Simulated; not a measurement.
The calculation used an electronic-structure code, DFT PBE, scalar-relativistic, plane waves, PAW. All cells share a 420 eV cutoff and Γ-centred k meshes spaced about 0.3 Å⁻¹ or finer (0.25 for metals, 2π included). No spin polarisation.

Temperature and zero-point effects are left out.

Compare these two cells of SrPd₅, each relaxed at this level.

A.

```yaml
crystal:
  lattice:
    - [5.45970, 0.00000, 0.00000]
    - [-2.72985, 4.72824, 0.00000]
    - [0.00000, 0.00000, 4.43393]
  atoms:
    - { symbol: Sr, position: [0.00000, 0.00000, 0.00000] }
    - { symbol: Pd, position: [0.66667, 0.33333, 0.00000] }
    - { symbol: Pd, position: [0.50000, 0.00000, 0.50000] }
    - { symbol: Pd, position: [0.50000, 0.50000, 0.50000] }
    - { symbol: Pd, position: [0.00000, 0.50000, 0.50000] }
    - { symbol: Pd, position: [0.33333, 0.66667, 0.00000] }
```

B.

```yaml
crystal:
  lattice:
    - [2.60557, 1.50433, 5.32214]
    - [-2.60557, 1.50433, 5.32214]
    - [0.00000, -3.00865, 5.32214]
  atoms:
    - { symbol: Sr, position: [0.00000, 0.00000, 0.00000] }
    - { symbol: Pd, position: [0.00000, 0.00000, 0.50000] }
    - { symbol: Pd, position: [0.50000, 0.00000, 0.00000] }
    - { symbol: Pd, position: [0.00000, 0.50000, 0.00000] }
    - { symbol: Pd, position: [0.58242, 0.58242, 0.58242] }
    - { symbol: Pd, position: [0.41758, 0.41758, 0.41758] }
```

Question: Which form is favoured at zero pressure, and by what margin per atom?

Answer: A is lower, by 0.33 eV/atom. A has the CaCu5 type, space group P6/mmm (No. 191), 19.1 Å³/atom and no gap on its mesh; B has space group R-3m (No. 166), 20.9 Å³/atom and no gap. Counting all near atoms (those within 1.25 times the shortest distance at each site; a plus sign parts nearer from farther groups; a slash parts the counts of unlike sites), A has Sr 6+12, Pd 8/6+6 and B has Sr 12, Pd 1+6/4+6. The denser one is the lower, and pressure would at first widen the difference. In A, around Sr lie 6 Pd at 3.15 Å and 12 Pd at 3.52 Å; Pd on a site of symmetry -6m2 has 6 Pd at 2.72 Å, 3 Sr at 3.15 Å and 3 Pd at 3.15 Å; Pd on a site of symmetry mmm is surrounded by 8 Pd at 2.72–2.73 Å and 4 Sr at 3.52 Å. In B, Sr is surrounded by 6 Pd at 3.06 Å and 6 Pd at 3.30 Å; Pd on a site of symmetry 2/m has 4 Pd at 2.61 Å, 4 Pd at 2.92 Å and 2 Sr at 3.06 Å; around Pd on a site of symmetry 3m lie 1 Pd at 2.63 Å, 6 Pd at 2.92 Å and 3 Sr at 3.30 Å. Both come from trial cells of a structure search. A has the structure into which a cell as deposited in COD relaxes.

Trial moments fell under 0.15 μB along the way in P6/mmm and R-3m; another start might hold them. With atoms moved at random, A came back. B had no clear such test and can be a saddle point.

Wall time of the runs, where recorded: PBE single point (2 runs, 6 atoms), 65 to 94 s each on one thread; PBE cell relaxation (4 runs, 6 atoms), 62 s to 2.3 min each on one thread; PBE phonon run, 24 min on 3 threads. They ran on Intel Xeon at 2.5 GHz (Skylake/Cascade Lake). Launch command of the longest: `dft run input.yaml --threads 3 --pin off --max-ram 7680MiB --backend cpu --events-out ev --progress --plain --runs-dir out`. The times give a sense of scale, and aren't a controlled comparison. The hosts were shared, and the program was a development build.
